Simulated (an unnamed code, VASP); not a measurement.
## HgS in VASP and in the unnamed code

INCAR

```
PREC = Accurate
ENCUT = 520
EDIFF = 1E-6
ISMEAR = 0
SIGMA = 0.02
LREAL = F
LASPH = T
NELM = 60
ALGO = Normal
ISIF = 2
LWAVE = F
LCHARG = F
GGA = PE
NBANDS = 16
```

The input KPOINTS:

```
Automatic mesh
0
Gamma
  8 8 8
```

POSCAR

```
HgS
1.0
    0.0000000000      2.9258500000      2.9258500000
    2.9258500000      0.0000000000      2.9258500000
    2.9258500000      2.9258500000      0.0000000000
Hg S
1 1
Direct
    0.0000000000      0.0000000000      0.0000000000
    0.7500000000      0.7500000000      0.7500000000
```

Contents of input.yaml:

```yaml
crystal:
  lattice:
    - [0.0, 2.92585, 2.92585]
    - [2.92585, 0.0, 2.92585]
    - [2.92585, 2.92585, 0.0]
  atoms:
    - { symbol: Hg, position: [0.0, 0.0, 0.0] }
    - { symbol: S, position: [0.75, 0.75, 0.75] }
hamiltonian:
  xc: pbe
  pseudopotentials: { kind: paw }
kpoints:
  mp_grid: { grid: [8, 8, 8] }
scf:
  occupations: { method: gaussian, width: 0.02 }
output:
  forces: true
  stress: true
  eigenvalues: true
```

Measurements of this composition are mostly on another form, of space group No. 152.

Alike in both runs: task single point; functional PBE; k mesh 8 × 8 × 8; occupations gaussian, width 0.02 eV; no spin polarisation.

|  | VASP | unnamed code |
| --- | --- | --- |
| version | VASP 6.6.1 | unnamed code |
| potentials or method | VASP PAW PBE potentials, release 64 (Hg, S) | unnamed-code PAW |
| plane-wave cutoff (eV) | 520 | 420 |
| valence electrons in the cell | 18 | 26 |

VASP gave:

* gap on the k mesh at the Fermi level (eV): none
* pressure (GPa): 4.6

Q: Which values does the unnamed code return?

A: gap on the k mesh at the Fermi level (eV): none; pressure (GPa): 4.3.

A gap of «none» marks a metal or a gap that the smearing closes. The two sets of potentials don't hold the same shells in valence.

The runs have no spin-orbit coupling, so splittings on Hg are missing.

Run times:

|  | VASP | unnamed code |
| --- | --- | --- |
| wall time | not given | 2.1 s |
| run on | 1 core | 2 threads |
| processor | AMD EPYC 9R45 (Zen 5) | Intel Xeon at 2.5 GHz (Skylake/Cascade Lake) |
| launch command | `mpirun -np 1 vasp_std > vasp.out` | `dft run input.yaml --threads 2 --pin off --max-ram 5632MiB --backend cpu --events-out ev --progress --plain --runs-dir out` |

Each run was timed once on a host shared with other jobs, which can slow it. A time includes anything else that the run computed. The unnamed code was a development build.
